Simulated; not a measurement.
**Random displacements in ZnO**

The calculation used an electronic-structure code, DFT PBE, scalar-relativistic, plane waves, PAW. Settings: plane waves to 420 eV, k-mesh 12×12×6 (Γ-centred), Gaussian smearing 0.05 eV. No spin polarisation. Energies are free energies at this smearing, counted from the undisturbed cell; pressure is positive in compression.

The undisturbed cell (as given, not relaxed at this level):

```
CELL_PARAMETERS angstrom
3.24940 0.00000 0.00000
-1.62470 2.81406 0.00000
0.00000 0.00000 5.20380
ATOMIC_POSITIONS crystal
Zn 0.33333 0.66667 0.00000
Zn 0.66667 0.33333 0.50000
O 0.33333 0.66667 0.38210
O 0.66667 0.33333 0.88210
```

The atoms are displaced (Å, in the unstrained cell):

| atom | ux | uy | uz |
| --- | --- | --- | --- |
| Zn1 | 0.050 | -0.008 | -0.049 |
| Zn2 | -0.040 | 0.057 | 0.077 |
| O3 | 0.000 | -0.006 | 0.027 |
| O4 | -0.010 | -0.043 | -0.055 |

The cell is not strained.

Question: What are the energy change, the stress and the forces?

Answer: ΔE = 40.6 meV/atom; stress (xx, yy, zz, yz, xz, xy; compression positive) (5.14, 4.46, 9.92, -1.66, 0.20, -2.36) GPa; gap on the mesh 0.72 eV.
```tsv
atom	Fx (eV/Å)	Fy	Fz
Zn1	-0.41	-0.20	0.94
Zn2	0.34	-0.33	-1.68
O3	-0.33	0.35	-0.67
O4	0.40	0.18	1.41
```

Cost: 1 run of about 0.27 core-minutes, on AMD EPYC 9R45 (Zen 5) (shared hosts).